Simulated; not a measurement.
**LuN (rocksalt): zero-pressure volume and bulk modulus with r²SCAN + D4**

What volume and stiffness does r²SCAN + D4 give for LuN (rocksalt)?

Program: an electronic-structure code. Level of theory: DFT r²SCAN + D4, scalar-relativistic, plane waves, PAW. These are calculated values, not measurements.

1 further run of the same task is left out (for a known fault of the program).

**The experiment to reproduce.**

From “Pressure-induced formation of cubic lutetium hydrides derived from trigonal LuH3”, 2023, arxiv:2304.04310, for a bulk crystal of LuN: lattice constant a 4.7563 ± 0.0004 Å.

How close the calculation comes is told below.

### Step 1. The structure to begin with

It takes space group Fm-3m (No. 225, cubic). Conventional cell: a = 4.766 Å, b = 4.766 Å, c = 4.766 Å, α = 90.00°, β = 90.00°, γ = 90.00°. Around Lu (site symmetry m-3m) lie 6 N at 2.38 Å. Around N (site symmetry m-3m) lie 6 Lu at 2.38 Å.

Structure file:

```cif
data_structure
_symmetry_space_group_name_H-M 'Fm-3m'
_symmetry_Int_Tables_number 225
_cell_length_a 4.7660
_cell_length_b 4.7660
_cell_length_c 4.7660
_cell_angle_alpha 90.000
_cell_angle_beta 90.000
_cell_angle_gamma 90.000
_cell_volume 108.26
loop_
_atom_site_label
_atom_site_type_symbol
_atom_site_symmetry_multiplicity
_atom_site_Wyckoff_symbol
_atom_site_fract_x
_atom_site_fract_y
_atom_site_fract_z
_atom_site_occupancy
Lu1 Lu 4 b 0.50000 0.00000 0.00000 1
N1 N 4 a 0.00000 0.00000 0.00000 1
```

An earlier run on this cell at PBE gave -0.50 GPa at 13.532 Å³/atom (8×8×8 mesh), metallic.

### Step 2. At the given cell

The input, input.yaml:

```yaml
crystal:
  lattice:
    - [0.0, 2.3829990674, 2.3829990674]
    - [2.3829990674, 0.0, 2.3829990674]
    - [2.3829990674, 2.3829990674, 0.0]
  atoms:
    - { symbol: Lu, position: [0.5, 0.5, 0.5] }
    - { symbol: "N", position: [0.0, 0.0, 0.0] }
basis:
  ecutwfc: 500
  ecutrho_ratio: 4
kpoints:
  mp_grid: { grid: [8, 8, 8] }
hamiltonian:
  xc: r2scan
  dispersion: d4
scf:
  occupations: { method: gaussian, width: 0.05 }
output:
  forces: true
  stress: true
  eigenvalues: true
```

The run is started by

```console
dft run input.yaml --threads 4 --pin off --max-ram 6144MiB --backend cpu --events-out ev --progress --plain --runs-dir out
```

Log, cut to the lines that bear on the results:

```text
Warning: RAYON_NUM_THREADS=4 ignored (pool sized by the plan → 4); use --threads N
[...]
Pseudopotentials: kind: paw
Pseudopotential: Lu, paw, valence charge 25, recommended cutoff 500 eV (meta_gga), Lu.paw
Pseudopotential: N, paw, valence charge 5, recommended cutoff 500 eV (meta_gga), N.paw
Functional definition: r2SCAN
[...]
Crystal: 2 atoms, lattice volume = 27.065 Å³
Basis set: ecut = 500 eV, 701 PW (Γ), exchange–correlation on 100×100×100 points (64 copies of the dense FFT grid, shifted against one another)
Bands: 19, of which v1, the nominal top of the filled ones, is band 15 counted from 1 (14 counted from 0)
Symmetry: 48 space group operations
Space group: Fm-3m (ITA 225), of the structure as read, at distance tolerance 3.0e-5 Å
k-points: 29 of 512
[...]
SCF iter   1: F=—  HF=-15132.841534 eV  |F-HF|=—  |Δ(HF+E_count)|=         —  Δρ=1.28e-2  dr2=3.60e-2  dr2_τ=1.03e-1  ethr=1.77e-3  ⟨swp⟩=5.2  Hψ=3128  notcnv=0
[...]
SCF iter   7: F=-15132.868063 eV  HF=-15132.868063 eV  |F-HF|=3.45e-8  |Δ(HF+E_count)|=   1.74e-6  Δρ=2.78e-5  dr2=7.73e-8  dr2_τ=2.26e-8  ethr=3.33e-10  ⟨swp⟩=7.4  Hψ=3877  notcnv=0
[...]
SCF converged after 7 iterations
Free energy (F): -15132.868063 eV
[...]
E sigma→0 (E₀):  -15132.868063 eV
Entropy (-TS):   -0.000000 eV (-0.000 meV/atom)
Fermi energy:    16.651081 eV
[...]
--- Forces (eV/Å), atoms counted from 1 ---
  atom   1  Lu     0.00000000     0.00000000     0.00000000
  atom   2  N     -0.00000000     0.00000000     0.00000000
[...]
--- Stress (GPa, compression-positive) ---
       -4.616391      -0.000000       0.000000
        0.000000      -4.616391       0.000000
       -0.000000       0.000000      -4.616391
  P = ⅓ Tr σ = -4.6164 GPa (-46.164 kbar)
--- Band table (eV; the first three rows and the last of 29) ---
  k-point 0: bands = ["-39.6940", "-9.5051", "-9.5051", "-9.5051", "1.6946", "12.8812", "12.8812", "12.8812", "13.1030", "13.2724", "13.2724", "13.2724", "16.5179", "16.5179", "16.5179", "20.0753", "20.0753", "20.0753", "20.4819"]
[...]
```

Wall time 2 s (4 threads of Arm Neoverse N1, shared host); peak memory 0.37 GiB.

In short: volume 13.532 Å³/atom, pressure -4.62 GPa, gap on the mesh 0.27 eV.

### Step 3. Stepping to 13.116 Å³/atom

input.yaml, as its differences from that of step 2:

```diff
@@ -2,5 +2,5 @@
   lattice:
-    - [0.0, 2.3829990674, 2.3829990674]
-    - [2.3829990674, 0.0, 2.3829990674]
-    - [2.3829990674, 2.3829990674, 0.0]
+    - [0.0, 2.358297557, 2.358297557]
+    - [2.358297557, 0.0, 2.358297557]
+    - [2.358297557, 2.358297557, 0.0]
   atoms:
```

The run is started by

```console
dft run input.yaml --threads 4 --pin off --max-ram 6144MiB --backend cpu --events-out ev --progress --plain --runs-dir out
```

Log, cut to the lines that bear on the results:

```text
Warning: RAYON_NUM_THREADS=4 ignored (pool sized by the plan → 4); use --threads N
[...]
Pseudopotentials: kind: paw
Pseudopotential: Lu, paw, valence charge 25, recommended cutoff 500 eV (meta_gga), Lu.paw
Pseudopotential: N, paw, valence charge 5, recommended cutoff 500 eV (meta_gga), N.paw
Functional definition: r2SCAN
[...]
Crystal: 2 atoms, lattice volume = 26.232 Å³
Basis set: ecut = 500 eV, 645 PW (Γ), exchange–correlation on 100×100×100 points (64 copies of the dense FFT grid, shifted against one another)
Bands: 19, of which v1, the nominal top of the filled ones, is band 15 counted from 1 (14 counted from 0)
Symmetry: 48 space group operations
Space group: Fm-3m (ITA 225), of the structure as read, at distance tolerance 3.0e-5 Å
k-points: 29 of 512
[...]
SCF iter   1: F=—  HF=-15132.844086 eV  |F-HF|=—  |Δ(HF+E_count)|=         —  Δρ=1.32e-2  dr2=3.69e-2  dr2_τ=1.14e-1  ethr=1.77e-3  ⟨swp⟩=5.2  Hψ=3104  notcnv=0
[...]
SCF iter   8: F=-15132.877729 eV  HF=-15132.877729 eV  |F-HF|=5.88e-10  |Δ(HF+E_count)|=   2.86e-7  Δρ=8.31e-6  dr2=5.64e-9  dr2_τ=2.08e-9  ethr=3.33e-10  ⟨swp⟩=5.1  Hψ=3006  notcnv=0
[...]
SCF converged after 8 iterations
Free energy (F): -15132.877729 eV
[...]
E sigma→0 (E₀):  -15132.877708 eV
Entropy (-TS):   -0.000042 eV (-0.021 meV/atom)
Fermi energy:    17.219713 eV
[...]
--- Forces (eV/Å), atoms counted from 1 ---
  atom   1  Lu     0.00000000    -0.00000000    -0.00000000
  atom   2  N     -0.00000000     0.00000000     0.00000000
[...]
--- Stress (GPa, compression-positive) ---
        1.051478      -0.000000      -0.000000
        0.000000       1.051478      -0.000000
        0.000000       0.000000       1.051478
  P = ⅓ Tr σ = 1.0515 GPa (10.515 kbar)
--- Band table (eV; the first three rows and the last of 29) ---
  k-point 0: bands = ["-38.9940", "-8.7898", "-8.7898", "-8.7898", "2.1493", "13.5328", "13.5328", "13.5328", "13.7911", "13.9751", "13.9751", "13.9751", "17.1478", "17.1478", "17.1478", "20.6899", "20.6899", "20.6899", "21.3677"]
[...]
```

Run time: 1.8 s. Hardware: 4 threads of Arm Neoverse N1, shared host; peak memory 0.37 GiB.

This gives: volume 13.116 Å³/atom, pressure 1.05 GPa, gap on the mesh 0.14 eV.

### Step 4. Stepping to 13.188 Å³/atom

input.yaml, as its differences from that of step 3:

```diff
@@ -2,5 +2,5 @@
   lattice:
-    - [0.0, 2.358297557, 2.358297557]
-    - [2.358297557, 0.0, 2.358297557]
-    - [2.358297557, 2.358297557, 0.0]
+    - [0.0, 2.3626066799, 2.3626066799]
+    - [2.3626066799, 0.0, 2.3626066799]
+    - [2.3626066799, 2.3626066799, 0.0]
   atoms:
```

The run is started by

```console
dft run input.yaml --threads 4 --pin off --max-ram 6144MiB --backend cpu --events-out ev --progress --plain --runs-dir out
```

Log, cut to the lines that bear on the results:

```text
Warning: RAYON_NUM_THREADS=4 ignored (pool sized by the plan → 4); use --threads N
[...]
Pseudopotentials: kind: paw
Pseudopotential: Lu, paw, valence charge 25, recommended cutoff 500 eV (meta_gga), Lu.paw
Pseudopotential: N, paw, valence charge 5, recommended cutoff 500 eV (meta_gga), N.paw
Functional definition: r2SCAN
[...]
Crystal: 2 atoms, lattice volume = 26.376 Å³
Basis set: ecut = 500 eV, 645 PW (Γ), exchange–correlation on 100×100×100 points (64 copies of the dense FFT grid, shifted against one another)
Bands: 19, of which v1, the nominal top of the filled ones, is band 15 counted from 1 (14 counted from 0)
Symmetry: 48 space group operations
Space group: Fm-3m (ITA 225), of the structure as read, at distance tolerance 3.0e-5 Å
k-points: 29 of 512
[...]
SCF iter   1: F=—  HF=-15132.845838 eV  |F-HF|=—  |Δ(HF+E_count)|=         —  Δρ=1.32e-2  dr2=3.68e-2  dr2_τ=1.12e-1  ethr=1.77e-3  ⟨swp⟩=5.2  Hψ=3127  notcnv=0
[...]
SCF iter   8: F=-15132.878195 eV  HF=-15132.878195 eV  |F-HF|=4.51e-9  |Δ(HF+E_count)|=   1.08e-7  Δρ=8.71e-6  dr2=9.83e-9  dr2_τ=1.76e-9  ethr=3.33e-10  ⟨swp⟩=4.8  Hψ=3019  notcnv=0
[...]
SCF converged after 8 iterations
Free energy (F): -15132.878195 eV
[...]
E sigma→0 (E₀):  -15132.878184 eV
Entropy (-TS):   -0.000021 eV (-0.011 meV/atom)
Fermi energy:    17.118910 eV
[...]
--- Forces (eV/Å), atoms counted from 1 ---
  atom   1  Lu     0.00000000    -0.00000000     0.00000000
  atom   2  N     -0.00000000     0.00000000    -0.00000000
[...]
--- Stress (GPa, compression-positive) ---
        0.008036       0.000000       0.000000
       -0.000000       0.008036      -0.000000
        0.000000       0.000000       0.008036
  P = ⅓ Tr σ = 0.0080 GPa (0.080 kbar)
--- Band table (eV; the first three rows and the last of 29) ---
  k-point 0: bands = ["-39.1175", "-8.9162", "-8.9162", "-8.9162", "2.0686", "13.4181", "13.4181", "13.4181", "13.6698", "13.8511", "13.8511", "13.8511", "17.0359", "17.0359", "17.0359", "20.5812", "20.5812", "20.5812", "21.2106"]
[...]
```

Wall time 1.8 s (4 threads of Arm Neoverse N1, shared host); peak memory 0.37 GiB.

This gives: volume 13.188 Å³/atom, pressure 0.01 GPa, mesh gap 0.17 eV.

### Step 5. Volume × 0.98 of the new zero

input.yaml, as its differences from that of step 4:

```diff
@@ -2,5 +2,5 @@
   lattice:
-    - [0.0, 2.3626066799, 2.3626066799]
-    - [2.3626066799, 0.0, 2.3626066799]
-    - [2.3626066799, 2.3626066799, 0.0]
+    - [0.0, 2.3467497815, 2.3467497815]
+    - [2.3467497815, 0.0, 2.3467497815]
+    - [2.3467497815, 2.3467497815, 0.0]
   atoms:
```

The run is started by

```console
dft run input.yaml --threads 4 --pin off --max-ram 6144MiB --backend cpu --events-out ev --progress --plain --runs-dir out
```

Log, cut to the lines that bear on the results:

```text
Warning: RAYON_NUM_THREADS=4 ignored (pool sized by the plan → 4); use --threads N
[...]
Pseudopotentials: kind: paw
Pseudopotential: Lu, paw, valence charge 25, recommended cutoff 500 eV (meta_gga), Lu.paw
Pseudopotential: N, paw, valence charge 5, recommended cutoff 500 eV (meta_gga), N.paw
Functional definition: r2SCAN
[...]
Crystal: 2 atoms, lattice volume = 25.848 Å³
Basis set: ecut = 500 eV, 645 PW (Γ), exchange–correlation on 100×100×100 points (64 copies of the dense FFT grid, shifted against one another)
Bands: 19, of which v1, the nominal top of the filled ones, is band 15 counted from 1 (14 counted from 0)
Symmetry: 48 space group operations
Space group: Fm-3m (ITA 225), of the structure as read, at distance tolerance 3.0e-5 Å
k-points: 29 of 512
[...]
SCF iter   1: F=—  HF=-15132.834848 eV  |F-HF|=—  |Δ(HF+E_count)|=         —  Δρ=1.34e-2  dr2=3.73e-2  dr2_τ=1.19e-1  ethr=1.77e-3  ⟨swp⟩=5.4  Hψ=3004  notcnv=0
[...]
SCF iter   8: F=-15132.871771 eV  HF=-15132.871771 eV  |F-HF|=4.39e-9  |Δ(HF+E_count)|=   2.15e-7  Δρ=5.94e-6  dr2=9.59e-9  dr2_τ=6.62e-10  ethr=3.33e-10  ⟨swp⟩=4.1  Hψ=2680  notcnv=0
[...]
SCF converged after 8 iterations
Free energy (F): -15132.871771 eV
[...]
E sigma→0 (E₀):  -15132.871689 eV
Entropy (-TS):   -0.000164 eV (-0.082 meV/atom)
Fermi energy:    17.492736 eV
[...]
--- Forces (eV/Å), atoms counted from 1 ---
  atom   1  Lu     0.00000000    -0.00000000    -0.00000000
  atom   2  N     -0.00000000     0.00000000     0.00000000
[...]
--- Stress (GPa, compression-positive) ---
        3.952695      -0.000000      -0.000000
        0.000000       3.952695       0.000000
       -0.000000      -0.000000       3.952695
  P = ⅓ Tr σ = 3.9527 GPa (39.527 kbar)
--- Band table (eV; the first three rows and the last of 29) ---
  k-point 0: bands = ["-38.6601", "-8.4477", "-8.4477", "-8.4477", "2.3676", "13.8419", "13.8419", "13.8419", "14.1189", "14.3099", "14.3099", "14.3099", "17.4509", "17.4509", "17.4509", "20.9844", "20.9844", "20.9844", "21.7936"]
[...]
```

Wall time 1.7 s (4 threads of Arm Neoverse N1, shared host); peak memory 0.37 GiB.

Result: volume 12.924 Å³/atom, pressure 3.95 GPa, mesh gap 0.08 eV.

### Step 6. Volume × 1.02 of the new zero

input.yaml, as its differences from that of step 5:

```diff
@@ -2,5 +2,5 @@
   lattice:
-    - [0.0, 2.3467497815, 2.3467497815]
-    - [2.3467497815, 0.0, 2.3467497815]
-    - [2.3467497815, 2.3467497815, 0.0]
+    - [0.0, 2.3782535377, 2.3782535377]
+    - [2.3782535377, 0.0, 2.3782535377]
+    - [2.3782535377, 2.3782535377, 0.0]
   atoms:
```

The run is started by

```console
dft run input.yaml --threads 4 --pin off --max-ram 6144MiB --backend cpu --events-out ev --progress --plain --runs-dir out
```

Log, cut to the lines that bear on the results:

```text
Warning: RAYON_NUM_THREADS=4 ignored (pool sized by the plan → 4); use --threads N
[...]
Pseudopotentials: kind: paw
Pseudopotential: Lu, paw, valence charge 25, recommended cutoff 500 eV (meta_gga), Lu.paw
Pseudopotential: N, paw, valence charge 5, recommended cutoff 500 eV (meta_gga), N.paw
Functional definition: r2SCAN
[...]
Crystal: 2 atoms, lattice volume = 26.903 Å³
Basis set: ecut = 500 eV, 701 PW (Γ), exchange–correlation on 100×100×100 points (64 copies of the dense FFT grid, shifted against one another)
Bands: 19, of which v1, the nominal top of the filled ones, is band 15 counted from 1 (14 counted from 0)
Symmetry: 48 space group operations
Space group: Fm-3m (ITA 225), of the structure as read, at distance tolerance 3.0e-5 Å
k-points: 29 of 512
[...]
SCF iter   1: F=—  HF=-15132.844354 eV  |F-HF|=—  |Δ(HF+E_count)|=         —  Δρ=1.29e-2  dr2=3.62e-2  dr2_τ=1.05e-1  ethr=1.77e-3  ⟨swp⟩=5.1  Hψ=3127  notcnv=0
[...]
SCF iter   7: F=-15132.872201 eV  HF=-15132.872201 eV  |F-HF|=2.19e-9  |Δ(HF+E_count)|=   1.70e-6  Δρ=2.78e-5  dr2=6.38e-8  dr2_τ=3.45e-8  ethr=3.33e-10  ⟨swp⟩=7.4  Hψ=3827  notcnv=0
[...]
SCF converged after 7 iterations
Free energy (F): -15132.872201 eV
[...]
E sigma→0 (E₀):  -15132.872200 eV
Entropy (-TS):   -0.000001 eV (-0.000 meV/atom)
Fermi energy:    16.758705 eV
[...]
--- Forces (eV/Å), atoms counted from 1 ---
  atom   1  Lu     0.00000000    -0.00000000    -0.00000000
  atom   2  N     -0.00000000     0.00000000     0.00000000
[...]
--- Stress (GPa, compression-positive) ---
       -3.586493      -0.000000       0.000000
        0.000000      -3.586493      -0.000000
       -0.000000       0.000000      -3.586493
  P = ⅓ Tr σ = -3.5865 GPa (-35.865 kbar)
--- Band table (eV; the first three rows and the last of 29) ---
  k-point 0: bands = ["-39.5611", "-9.3695", "-9.3695", "-9.3695", "1.7806", "13.0054", "13.0054", "13.0054", "13.2338", "13.4059", "13.4059", "13.4059", "16.6369", "16.6369", "16.6369", "20.1918", "20.1918", "20.1918", "20.6495"]
[...]
```

It took 2 s on 4 threads of Arm Neoverse N1, shared host; peak memory 0.37 GiB.

Result: volume 13.452 Å³/atom, pressure -3.59 GPa, gap on the mesh 0.24 eV.

### Step 7. Volume × 0.96 of the new zero

input.yaml, as its differences from that of step 6:

```diff
@@ -2,5 +2,5 @@
   lattice:
-    - [0.0, 2.3782535377, 2.3782535377]
-    - [2.3782535377, 0.0, 2.3782535377]
-    - [2.3782535377, 2.3782535377, 0.0]
+    - [0.0, 2.3306756483, 2.3306756483]
+    - [2.3306756483, 0.0, 2.3306756483]
+    - [2.3306756483, 2.3306756483, 0.0]
   atoms:
```

The run is started by

```console
dft run input.yaml --threads 4 --pin off --max-ram 6144MiB --backend cpu --events-out ev --progress --plain --runs-dir out
```

Log, cut to the lines that bear on the results:

```text
Warning: RAYON_NUM_THREADS=4 ignored (pool sized by the plan → 4); use --threads N
[...]
Pseudopotentials: kind: paw
Pseudopotential: Lu, paw, valence charge 25, recommended cutoff 500 eV (meta_gga), Lu.paw
Pseudopotential: N, paw, valence charge 5, recommended cutoff 500 eV (meta_gga), N.paw
Functional definition: r2SCAN
[...]
Crystal: 2 atoms, lattice volume = 25.321 Å³
Basis set: ecut = 500 eV, 645 PW (Γ), exchange–correlation on 100×100×100 points (64 copies of the dense FFT grid, shifted against one another)
Bands: 19, of which v1, the nominal top of the filled ones, is band 15 counted from 1 (14 counted from 0)
Symmetry: 48 space group operations
Space group: Fm-3m (ITA 225), of the structure as read, at distance tolerance 2.9e-5 Å
k-points: 29 of 512
[...]
SCF iter   1: F=—  HF=-15132.809758 eV  |F-HF|=—  |Δ(HF+E_count)|=         —  Δρ=1.37e-2  dr2=3.77e-2  dr2_τ=1.27e-1  ethr=1.77e-3  ⟨swp⟩=5.9  Hψ=2733  notcnv=0
[...]
SCF iter   8: F=-15132.851831 eV  HF=-15132.851831 eV  |F-HF|=1.98e-8  |Δ(HF+E_count)|=   8.36e-8  Δρ=9.46e-6  dr2=2.72e-8  dr2_τ=1.23e-9  ethr=3.33e-10  ⟨swp⟩=3.8  Hψ=2432  notcnv=0
[...]
SCF converged after 8 iterations
Free energy (F): -15132.851831 eV
[...]
E sigma→0 (E₀):  -15132.851665 eV
Entropy (-TS):   -0.000331 eV (-0.165 meV/atom)
Fermi energy:    17.879269 eV
[...]
--- Forces (eV/Å), atoms counted from 1 ---
  atom   1  Lu     0.00000000    -0.00000000    -0.00000000
  atom   2  N     -0.00000000     0.00000000     0.00000000
[...]
--- Stress (GPa, compression-positive) ---
        8.224987       0.000000      -0.000000
        0.000000       8.224987       0.000000
        0.000000      -0.000000       8.224987
  P = ⅓ Tr σ = 8.2250 GPa (82.250 kbar)
--- Band table (eV; the first three rows and the last of 29) ---
  k-point 0: bands = ["-38.1886", "-7.9633", "-7.9633", "-7.9633", "2.6756", "14.2752", "14.2752", "14.2752", "14.5802", "14.7814", "14.7814", "14.7814", "17.8794", "17.8794", "17.8794", "21.4022", "21.4022", "21.4022", "22.3980"]
[...]
```

Run time: 1.7 s. Hardware: 4 threads of Arm Neoverse N1, shared host; peak memory 0.37 GiB.

Read off: volume 12.660 Å³/atom, pressure 8.22 GPa, no gap.

### Step 8. Volume × 1.04 of the new zero

input.yaml, as its differences from that of step 7:

```diff
@@ -2,5 +2,5 @@
   lattice:
-    - [0.0, 2.3306756483, 2.3306756483]
-    - [2.3306756483, 0.0, 2.3306756483]
-    - [2.3306756483, 2.3306756483, 0.0]
+    - [0.0, 2.3936971753, 2.3936971753]
+    - [2.3936971753, 0.0, 2.3936971753]
+    - [2.3936971753, 2.3936971753, 0.0]
   atoms:
```

The run is started by

```console
dft run input.yaml --threads 4 --pin off --max-ram 6144MiB --backend cpu --events-out ev --progress --plain --runs-dir out
```

Log, cut to the lines that bear on the results:

```text
Warning: RAYON_NUM_THREADS=4 ignored (pool sized by the plan → 4); use --threads N
[...]
Pseudopotentials: kind: paw
Pseudopotential: Lu, paw, valence charge 25, recommended cutoff 500 eV (meta_gga), Lu.paw
Pseudopotential: N, paw, valence charge 5, recommended cutoff 500 eV (meta_gga), N.paw
Functional definition: r2SCAN
[...]
Crystal: 2 atoms, lattice volume = 27.431 Å³
Basis set: ecut = 500 eV, 725 PW (Γ), exchange–correlation on 100×100×100 points (64 copies of the dense FFT grid, shifted against one another)
Bands: 19, of which v1, the nominal top of the filled ones, is band 15 counted from 1 (14 counted from 0)
Symmetry: 48 space group operations
Space group: Fm-3m (ITA 225), of the structure as read, at distance tolerance 3.0e-5 Å
k-points: 29 of 512
[...]
SCF iter   1: F=—  HF=-15132.831147 eV  |F-HF|=—  |Δ(HF+E_count)|=         —  Δρ=1.26e-2  dr2=3.55e-2  dr2_τ=9.93e-2  ethr=1.77e-3  ⟨swp⟩=5.1  Hψ=3127  notcnv=0
[...]
SCF iter   8: F=-15132.854971 eV  HF=-15132.854971 eV  |F-HF|=1.25e-8  |Δ(HF+E_count)|=   7.40e-8  Δρ=9.49e-6  dr2=1.56e-8  dr2_τ=1.21e-9  ethr=3.33e-10  ⟨swp⟩=7.4  Hψ=3035  notcnv=0
[...]
SCF converged after 8 iterations
Free energy (F): -15132.854971 eV
[...]
E sigma→0 (E₀):  -15132.854971 eV
Entropy (-TS):   -0.000000 eV (-0.000 meV/atom)
Fermi energy:    16.411664 eV
[...]
--- Forces (eV/Å), atoms counted from 1 ---
  atom   1  Lu     0.00000000    -0.00000000    -0.00000000
  atom   2  N     -0.00000000     0.00000000     0.00000000
[...]
--- Stress (GPa, compression-positive) ---
       -6.837552      -0.000000      -0.000000
       -0.000000      -6.837552       0.000000
        0.000000       0.000000      -6.837552
  P = ⅓ Tr σ = -6.8376 GPa (-68.376 kbar)
--- Band table (eV; the first three rows and the last of 29) ---
  k-point 0: bands = ["-39.9913", "-9.8083", "-9.8083", "-9.8083", "1.5039", "12.6033", "12.6033", "12.6033", "12.8105", "12.9740", "12.9740", "12.9740", "16.2537", "16.2537", "16.2537", "19.8151", "19.8151", "19.8151", "20.1092"]
[...]
```

Run time: 2 s. Hardware: 4 threads of Arm Neoverse N1, shared host; peak memory 0.37 GiB.

This gives: volume 13.715 Å³/atom, pressure -6.84 GPa, gap on the mesh 0.32 eV.

### Step 9. Energy and pressure against volume

Energies have the smearing extrapolated to zero and count from the lowest point.

| volume (Å³/atom) | energy (meV/atom) | pressure (GPa) |
| --- | --- | --- |
| 12.660 | 13.26 | 8.22 |
| 12.924 | 3.25 | 3.95 |
| 13.188 | 0.00 | 0.01 |
| 13.452 | 2.99 | -3.59 |
| 13.715 | 11.61 | -6.84 |

volume (Å³/atom), energy (meV/atom) and a bar:
```
    12.66       13.3 ##############################
    12.92        3.2 #######
    13.19        0.0 
    13.45        3.0 #######
    13.72       11.6 ##########################
```

### Step 10. Summary of results

```
         quantity           value
               V0  13.189 Å³/atom
               B0         188 GPa
  gap on the mesh         0.17 eV
dispersion energy   -105 meV/atom
      time in all            13 s
```

**Reading.** r²SCAN + D4 puts the minimum at 13.19 Å³/atom, -2.5 % from the cell given, which stood at -0.5 GPa under PBE, with a bulk modulus of 188 GPa. Against the measured lattice constant a of LuN, 4.7563 Å (quoted in “Pressure-induced formation of cubic lutetium hydrides derived from trigonal LuH3”, 2023, arxiv:2304.04310), the calculated 4.725 Å is off by -0.7 %. The calculation is for 0 K without zero-point motion. Spin–orbit coupling is left out, though the cell holds Lu; it splits the 4f levels.
